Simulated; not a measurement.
# Calculated with an electronic-structure code: KLuS$_{2}$, settings compared

Run with:

```bash
dft run input.yaml --threads 1 --pin off --max-ram 2560MiB --backend cpu --events-out ev --progress --plain --runs-dir out
```

input.yaml:

```yaml
crystal:
  lattice:
    - [3.946016, 0.0, 0.0]
    - [-1.973008, 3.417356, 0.0]
    - [-1.973008, 1.139119, 7.284822]
  atoms:
    - { symbol: Lu, position: [0.5, 0.5, 0.5] }
    - { symbol: K, position: [0.0, 0.0, 0.0] }
    - { symbol: S, position: [0.23369, 0.76631, 0.70107] }
    - { symbol: S, position: [0.76631, 0.23369, 0.29893] }
  symmetry: { tolerance: 0.0003 }
kpoints:
  mp_grid: { grid: [5, 5, 5], shift: [0, 0, 0] }
magnetization:
  spin_polarized: false
scf:
  occupations: { method: fermi_dirac }
hamiltonian:
  pseudopotentials: { kind: paw }
  xc: r2scan
basis:
  ecutwfc: 500
output:
  forces: true
  stress: true
  eigenvalues: true
  write_density: true
  write_potential: true
  elf: true
  volumetric_format: npy
relax:
  max_steps: 40
  cell: {}
```

Origin of the cell: a database entry, scaled a little.

The smearing width isn't typed, so it takes its default of 0.1 eV.

Output of this run (shortened):

```
Warning: crystal.lattice misses the space group found at crystal.symmetry.tolerance 3.0e-4 in a digit that the deck types, which is why this is a warning: making the lattice exact moves one o […]
Pseudopotentials: kind: paw
Pseudopotential: Lu, paw, valence charge 25, recommended cutoff 500 eV (meta_gga), Lu.paw
Pseudopotential: K, paw, valence charge 9, recommended cutoff 500 eV (meta_gga), K.paw
Pseudopotential: S, paw, valence charge 6, recommended cutoff 500 eV (meta_gga), S.paw
Functional definition: r2SCAN
  exchange = r2scan_x(k0 = k0, k1 = k1, a1 = a1)
  correlation = r2scan_c
Crystal: 4 atoms, lattice volume = 98.235 Å³
Basis set: ecut = 500 eV, 2475 PW (Γ), exchange–correlation on 120×120×240 points (64 copies of the dense FFT grid, shifted against one another)
Bands: 28, of which v1, the nominal top of the filled ones, is band 23 counted from 1 (22 counted from 0)
[… 12 lines left out …]
Initial density: superposition of atomic densities (neutral atoms: chi_scale 0, normalization atom), corrected by the library's trained network
Functional: x = r2scan, c = r2scan; τ floored in thin density (d = 2e-4 eV/Å³)
SCF iter   1: F=—  HF=-18106.359443 eV  Δρ=6.19e-3  dr2=2.25e-2  dr2_τ=2.59e-2
SCF iter   2: F=—  HF=-18106.388000 eV  Δρ=4.30e-3  dr2=1.29e-2  dr2_τ=2.92e-3  defer=2
SCF iter   3: F=—  HF=-18106.377941 eV  Δρ=2.41e-3  dr2=3.74e-3  dr2_τ=1.60e-4  defer=2
SCF iter   4: F=—  HF=-18106.378002 eV  Δρ=3.98e-4  dr2=1.92e-4  dr2_τ=2.94e-5  defer=2
SCF iter   5: F=—  HF=-18106.377998 eV  Δρ=1.52e-4  dr2=2.07e-5  dr2_τ=9.00e-7  defer=2
SCF iter   6: F=—  HF=-18106.378004 eV  Δρ=2.33e-5  dr2=3.49e-7  dr2_τ=2.27e-8  defer=2
SCF iter   7: F=-18106.378005 eV  HF=-18106.378005 eV  Δρ=3.90e-6  dr2=1.44e-8  dr2_τ=3.98e-9
relax step   1: F+E_penalty+E_count = -18106.378005 eV  Δ(F+E_penalty+E_count) = +0.000e0 eV  max|allowed force component| = 9.652e-2 eV/Å  Δτ_max = 0.0000 Å  P = +0.109 GPa  Ω = 98.235 Å³  ( […]
relax step   2: F+E_penalty+E_count = -18106.377303 eV  Δ(F+E_penalty+E_count) = +7.017e-4 eV  max|allowed force component| = 1.288e-1 eV/Å  Δτ_max = 0.0251 Å  P = +0.287 GPa  Ω = 98.679 Å³ […]
relax step   3: F+E_penalty+E_count = -18106.379359 eV  Δ(F+E_penalty+E_count) = -1.354e-3 eV  max|allowed force component| = 1.620e-4 eV/Å  Δτ_max = 0.0122 Å  P = +0.080 GPa  Ω = 98.639 Å³ […]
relax step   4: F+E_penalty+E_count = -18106.379382 eV  Δ(F+E_penalty+E_count) = -2.300e-5 eV  max|allowed force component| = 2.257e-3 eV/Å  Δτ_max = 0.0011 Å  P = +0.024 GPa  Ω = 98.762 Å³ […]
relax step   5: F+E_penalty+E_count = -18106.379462 eV  Δ(F+E_penalty+E_count) = -8.079e-5 eV  max|allowed force component| = 2.308e-3 eV/Å  Δτ_max = 0.0000 Å  P = +0.024 GPa  Ω = 98.762 Å³  stress off target by 2.95e-2 GPa […]
SCF 5 converged in 5 iterations: F = -18106.379462 eV  dr2 = 3.09e-11
basis re-selected at this cell: Δ(F+E_penalty+E_count) = -8.079e-5 eV, ΔP = +0.000 GPa vs the last step (what re-selecting the basis moved, of the pressure what is left beyond the Pulay corre […]
SCF converged after 5 iterations
Free energy (F): -18106.379462 eV
Harris-Foulkes:  -18106.379462 eV  (|F-HF|=0.00e0)
Internal energy: -18106.379462 eV  (E = F + TS)
E sigma→0 (E₀):  -18106.379462 eV
Entropy (-TS):   -0.000000 eV (-0.000 meV/atom)
Fermi energy:    8.141549 eV
--- Per-component energies (eV) ---
  E_band       = -217.719077
  E_kinetic    = 888.591482
  E_local      = -9573.699079  (includes V_loc(G=0)·N_el)
  E_nonlocal   = 638.387282
  E_hartree    = 4067.594802
  E_xc         = -534.868735
  E_vxc        = -670.932952  (∫ρ·V_xc dr)
  E_paw        = -9389.833314  (= ΣΔE_a)
  E_vpaw       = 328.990777  (= ΣTr[D̂ρ^β])
  E_aug_tail   = 0.000013  (compensation charges beyond the density's cutoff)
  E_vtau       = 35.753801  (kinetic-family band-sum trace: ∫τ·v_τ [+ j·A + Jᵃ·Aᵃ] dr)
  E_ewald      = -4202.813720
  E_core_change = 0.261804  (= ΣΔE_core)
  E_smearing   = -0.000000  (= −TS)
  Σ components = -18106.379462   (vs F -18106.379462, Δ=0.00e0)
--- Forces (eV/Å), atoms counted from 1 ---
  atom   1  Lu     0.000000     0.000000     0.000000
  atom   2  K     -0.000000    -0.000000     0.000000
  atom   3  S     -0.000000     0.000000     0.002308
  atom   4  S     -0.000000    -0.000000    -0.002308
  max |Σ_I F_I| component: 9.25e-18 eV/Å
--- Stress (GPa, compression-positive) ---
        0.021564       0.000000       0.000000
        0.000000       0.021564       0.000000
        0.000000       0.000000       0.029509
  P = ⅓ Tr σ = 0.0242 GPa (0.242 kbar)
--- Relaxed structure (4 steps of the walk, 3 accepted, 1 SCFs on fresh bases) ---
  F+E_penalty+E_count = -18106.379462 eV   max|allowed force component| = 2.308e-3 eV/Å   (the final SCF, on the basis selected at the relaxed cell)
  cell:  # Å, volume = 98.7622 Å³
    - [3.952916, 0.0, 0.0]
    - [-1.976458, 3.423325, -7.832e-8]
    - [-1.976458, 1.141109, 7.298353]
  atoms:
    - { symbol: Lu, position: [0.5, 0.500000, 0.500000] }
    - { symbol: K, position: [0.0, 0.0, 0.0] }
    - { symbol: S, position: [0.233081, 0.766919, 0.699243] }
    - { symbol: S, position: [0.766919, 0.233081, 0.300757] }
```

The same input was run again with these changes:

1. `scf.lower_state_search` default → standard; `basis.ecutwfc` 500 → "25.7 Ry"; `hamiltonian.dispersion` default → d4
2. `scf.eigensolver.kind` default → davidson; `scf.lower_state_search` default → standard; `scf.convergence.dr2_threshold` default → 1.0e-06
3. `basis.ecutrho_ratio` default → 6
4. `kpoints.mp_grid.grid` [5, 5, 5] → [5, 4, 6]; `scf.max_iter` default → 60

```csv
run,end,SCF iterations,volume (Å³/atom),max force component (eV/Å),moment (μB),ΔE(σ→0) (meV/atom)
base,converged,32,24.69,0.002,–,0
1,converged,35,24.47,0.001,–,–
2,converged,30,24.69,0.002,–,0.00
3,converged,33,24.69,0.002,–,0.00
4,converged,32,24.69,0.002,–,0.80
```

Energies are compared only where functional, datasets, charge and starting cell are the same.

Not properties of the system: run 1 (too coarse or loose: `basis.ecutwfc` = "25.7 Ry").

Caveats of the base run: no spin-orbit coupling, though heavy elements are present; the relaxation held the start's symmetry, so the end may be a saddle point.

Run 1: the cutoff lies below the datasets' advice; the end state was compared with a single point and may differ.
Run 2: the SCF threshold is loose for forces; the end state was compared with a single point and may differ.
Run 4: the k mesh keeps only part of the crystal's symmetry.

The base run ran for 52 s on 1 thread of Arm Neoverse V1, on a shared host, peak memory 0.64 GiB, from the program's own first density.
